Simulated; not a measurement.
# NaNiO2

Level of theory: DFT, PBE+U (U_eff = 6.2 eV on Ni 3d), scalar-relativistic, collinear spin; plane waves to 420 eV with PAW datasets, 12×12×6 k-mesh, Gaussian smearing of 0.05 eV. The datasets are the program's generated set soft_2.

```yaml
crystal:
  lattice:
    - [2.71983, -1.45975, -0.00900]
    - [2.71983, 1.45975, -0.00900]
    - [-2.01558, 0.00000, 5.29525]
  atoms:
    - { symbol: Na, position: [0.50000, 0.50000, 0.50000] }
    - { symbol: Ni, position: [0.00000, 0.00000, 0.00000] }
    - { symbol: O, position: [0.28580, 0.28580, 0.80148] }
    - { symbol: O, position: [0.71420, 0.71420, 0.19852] }
```

The chain of runs began from a cell as deposited in COD, expanded in volume.

The geometry is fixed. Moments are started on Ni in several ways. q is the propagation vector of an order in a doubled cell, in units of this cell's reciprocal vectors; doubled cells take an equivalent mesh or are counted from a ferromagnetic run in the same cell, unless said otherwise. Energies count from the first row, the state in which the cell was relaxed.

The starts:
- ferromagnetic
- no spin polarisation
- antiparallel, q = (0, 0, 1/2)
- antiparallel, q = (0, 1/2, 0)
- antiparallel, q = (0, 1/2, 1/2)

(1) Which start ends lowest, and how far above it lies the solution without spin polarisation?

Answer:

(1) Lowest: ferromagnetic, though «antiparallel, q = (0, 0, 1/2)» lies within 0.6 meV/atom, too near to part. Without spin polarisation the energy is 227 meV/atom higher.

```tsv
start	largest typed moment (μB)	ΔE (meV/atom)	gap on the mesh (eV)	P (GPa)	final spin moments (μB)
ferromagnetic	1.36*	0.0	metal	0.0	Ni 1.25; O -0.14
no spin polarisation	0.00	226.8	metal	-4.3	none
antiparallel, q = (0, 0, 1/2)	3.00*	0.6	0.18	-0.1	Ni 1.24, -1.24; O 0.13, -0.13
antiparallel, q = (0, 1/2, 0)	3.00*	4.8	0.20	-0.7	Ni 1.20, -1.20; O 0.05, -0.05
antiparallel, q = (0, 1/2, 1/2)	3.00*	4.3	0.17	-0.6	Ni 1.20, -1.20
```

A star marks runs that didn't start from the typed moments alone: they went on from the state of an earlier run.

The atoms aren't at rest in: no spin polarisation (forces up to 0.46 eV/Å), so relaxing would lower that row.

Without spin polarisation the pressure is 4.3 GPa lower than in the lowest state, so the magnetic solution wants the larger cell.

Only orders that fit these small cells were tried, so the real crystal's order may be another.

Open d and f shells can converge to several self-consistent states; each row is the one that its run reached. Site moments are of spin, integrated over atomic spheres.

Cost: 7 of the runs behind this (inputs of 4 to 8 atoms) took 4.7 to 44 s of wall time each (median 18 s), on 4 threads of Intel Xeon Platinum 8488C (Sapphire Rapids). For example: PBE+U single point (5 runs, 4 to 8 atoms), 4.7 to 44 s each; PBE+U fixed-volume relaxation (4 atoms), 18 s. Launch command: `dft run input.yaml --threads 4 --pin off --max-ram 7168MiB --backend cpu --events-out ev --progress --plain --runs-dir out`. This isn't a like-for-like benchmark. The hosts were shared with other jobs. The program was a development build.
